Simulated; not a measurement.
## NiSbSe: do energies and stresses tell the same story?

Method: DFT PBE, scalar-relativistic, plane waves, PAW.

Plane waves to 420 eV, a k mesh through Γ of 6×6×6 on the computed 12-atom cell and Gaussian smearing (0.10 eV); no spin polarisation.

Relaxed cell: P2_13, a = 6.132 Å, b = 6.132 Å, c = 6.132 Å, α = 90.00°, β = 90.00°, γ = 90.00°, 12 atoms in the primitive cell. Whether it is the stable form of this composition wasn't checked.

Energies at zero smearing and pressures from the stress tensor, at volumes with shape and atoms relaxed:
| V (Å³/atom) | E − E(first) (meV/atom) | P (GPa) |
| --- | --- | --- |
| 17.485 | 0.00 | 10.68 |
| 18.062 | -30.60 | 6.47 |
| 18.638 | -47.32 | 2.95 |
| 19.215 | -52.43 | 0.01 |
| 19.791 | -47.83 | -2.45 |
| 20.368 | -35.15 | -4.50 |
| 21.136 | -7.95 | -6.71 |

Q: Check P = −dE/dV between neighbouring volumes, and get the bulk modulus from the pressures alone.

A: With 1 eV/Å³ = 160.2 GPa:
```tsv
middle V (Å³/atom)	−ΔE/ΔV (GPa)	mean P (GPa)
17.774	8.506	8.578
18.350	4.646	4.714
18.927	1.421	1.481
19.503	-1.277	-1.223
20.079	-3.525	-3.479
20.752	-5.670	-5.606
```

The two differ by 0.07 GPa at most. The mean of two end pressures misses the average over a step by about ΔV² P″/12, up to 0.06 GPa here; with that taken off 0.02 GPa remains. Around V = 19.215 Å³/atom, the two neighbours give B = −V ΔP/ΔV = 19.215 × 5.41 / 1.153 = 90.1 GPa, against B0 = 89.6 GPa from the Birch–Murnaghan fit of the energies.

Spin-orbit coupling is left out, which matters for the bands of heavy elements. Spin polarisation was left out, and a magnetic state may lie lower.

A ferromagnetic start lost its moments in a first run, so spin was left out; other magnetic orders weren't tried.

Cost: 8 runs of about 39 core-minutes in all, on Arm Neoverse V2 (shared hosts).